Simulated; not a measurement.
A run of the program is set up as follows.

File input.yaml:

```yaml
crystal:
  lattice:
    - [3.766253, 0.0, 0.0]
    - [0.0, 3.766253, 0.0]
    - [0.0, 0.0, 3.766253]
  atoms:
    - { symbol: Zn, position: [0.0, 0.0, 0.0] }
    - { symbol: Ni, position: [0.5, 0.0, 0.5], spin: 1.0 }
    - { symbol: Ni, position: [0.5, 0.5, 0.0], spin: 1.0 }
    - { symbol: Ni, position: [0.0, 0.5, 0.5], spin: 1.0 }
    - { symbol: C, position: [0.5, 0.5, 0.5] }
kpoints:
  mp_grid: { grid: [7, 7, 7] }
scf:
  occupations: { method: fermi_dirac, width: 0.05 }
hamiltonian:
  xc: pbe
  pseudopotentials: { kind: all_electron, lapw: { basis_error: 0.001 } }
magnetization:
  spin_polarized: true
output:
  forces: true
  stress: true
  eigenvalues: true
  populations: true
```

Potentials or basis: all-electron LAPW, scalar-relativistic.

Launch:

```console
$ dft run input.yaml --threads 4 --pin off --max-ram 14336MiB --backend cpu --events-out ev --progress --plain --runs-dir out
```

Q: Predict the pressure.

A: 0.7 GPa.

Q: Estimate the absolute moment.

A: 0.00 μB per cell.

Q: Estimate the net moment.

A: 0.00 μB per cell.

Caveat: the starting moments weren't kept.

Run time: the PBE single point behind this (5 atoms in its input) took 40 s on 4 threads of Intel Xeon at 2.5 GHz (Skylake/Cascade Lake), with a peak memory of 0.73 GiB. The host was shared, so the time is rough. The program was a development build.
